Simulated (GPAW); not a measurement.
**GaAs: equation of state with LDA**

GaAs:

```
As Ga
1.0
     3.99359    0.00000    0.00000
    -1.99680    3.45855    0.00000
     0.00000    0.00000    6.58611
As Ga
2 2
Direct
  0.66667 0.33333 0.87402
  0.33333 0.66667 0.37402
  0.66667 0.33333 0.49998
  0.33333 0.66667 0.99998
```

Measurements of this composition are mostly on another form, of space group No. 216.

```json
{
 "Program": "GPAW 26.7.0",
 "Task": "equation of state",
 "Functional": "LDA",
 "Potentials or basis": "JTH PAW 2.0, LDA",
 "Cutoff": "600 eV",
 "Basis": "pw",
 "k mesh": "6 × 6 × 3",
 "Occupations": "fermi-dirac, width 0.05 eV",
 "Spin": "no spin polarisation",
 "Maxiter": "150",
 "Eos scales": "[0.94, 0.96, 0.98, 1.0, 1.02, 1.04, 1.06]",
 "Data set": "As jth, Ga jth"
}
```

```json
{
  "Equilibrium volume": "21.95 Å³/atom",
  "Bulk modulus at fixed shape and positions": "74 GPa",
  "Pressure derivative of the bulk modulus": "5.6"
}
```

Energy against volume, from the lowest point:
```
volume (Å³/atom)  energy (meV/atom)
          21.377               3.54
          21.832               0.00
          22.287               0.97
          22.742               5.94
          23.197              14.35
          23.652              25.74
          24.106              39.78
```

Wall time 4.7 min on 1 thread of Arm Neoverse V1 (shared host), peak memory 0.39 GiB.

Caveat: the program truncates these outside data sets; the cell was scaled at fixed shape and fractional positions, which overstates the stiffness of a crystal with free parameters, most of all of layers and chains.
